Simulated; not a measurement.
**BaAlGaO4: a ladder of calculations**

Cell of run 1: a Materials Project structure (computed, not necessarily an observed phase), taken as it stands.

Space group C2 (No. 5); a = 9.2951, b = 5.3053, c = 9.0905 Å, β = 91.00°.

| site | Wyckoff | site symmetry | x | y | z |
| --- | --- | --- | --- | --- | --- |
| Ba | 4c | 1 | 0.4996 | 0.5033 | 0.7537 |
| Al | 4c | 1 | 0.6657 | 0.0116 | 0.9472 |
| Ga | 4c | 1 | 0.3349 | 0.0068 | 0.4476 |
| O7 | 4c | 1 | 0.3419 | 0.0416 | 0.2461 |
| O9 | 2b | 2 | 0.5000 | 0.8300 | 0.5000 |
| O10 | 4c | 1 | 0.1661 | 0.8357 | 0.4839 |
| O12 | 2a | 2 | 0.5000 | 0.1458 | 0.0000 |
| O13 | 4c | 1 | 0.3176 | 0.6856 | 0.0111 |

One atom of each set is listed; the run and its k-mesh use a cell of 14 atoms with edges of 5.35, 5.35, 9.09 Å.

All runs are DFT with the program (plane waves and PAW, scalar-relativistic unless spin–orbit coupling is named, Γ-centred meshes, Fermi–Dirac smearing where given) in this cell.

Run 1: PBE, atoms as given; 420 eV, 5×5×3 k-points, smearing 0.02 eV.
Run 2: r2SCAN, atoms as given; 500 eV, 5×5×3 k-points, smearing 0.02 eV.
Run 3: PBE with spin–orbit coupling, atoms as given; 420 eV, 5×5×3 k-points, smearing 0.02 eV.

```tsv
run	Ba V_zz (η)	O9 V_zz (η)	O10 V_zz (η)	O12 V_zz (η)
1	-12.94 (0.36)	7.28 (0.64)	7.31 (0.60)	3.28 (0.49)
2	-13.47 (0.37)	7.20 (0.62)	7.16 (0.58)	3.17 (0.52)
3	?	?	?	?
```

V_zz in 10²¹ V/m²; 4 of the 8 sets of like atoms are followed.

(1) Estimate the row of run 3.

Answers

(1) Ba: -12.98 (0.36); O9: 7.28 (0.64); O10: 7.31 (0.60); O12: 3.28 (0.49). It lies nearest to run 1, from whose tensors on these sites it differs by 0.04 at most (largest principal value of the difference, on Ba). Taken one at a time, the functional (r2SCAN with its higher cutoff) moves the tensors on these sites by up to 0.53 (largest principal value of the change, on Ba), spin–orbit coupling by 0.04 (Ba).

In run 2 the atoms aren't at the calculated equilibrium (largest force 0.31 eV/Å).

Timing: 3 timed runs behind this (inputs of 14 atoms) took 21 s to 3.3 min of wall time each, on one thread of AMD EPYC 9R45 (Zen 5). Launch command: `dft run input.yaml --threads 1 --pin off --max-ram 2560MiB --backend cpu --events-out ev --progress --plain --runs-dir out`. The hosts were shared, and the program was a development build.
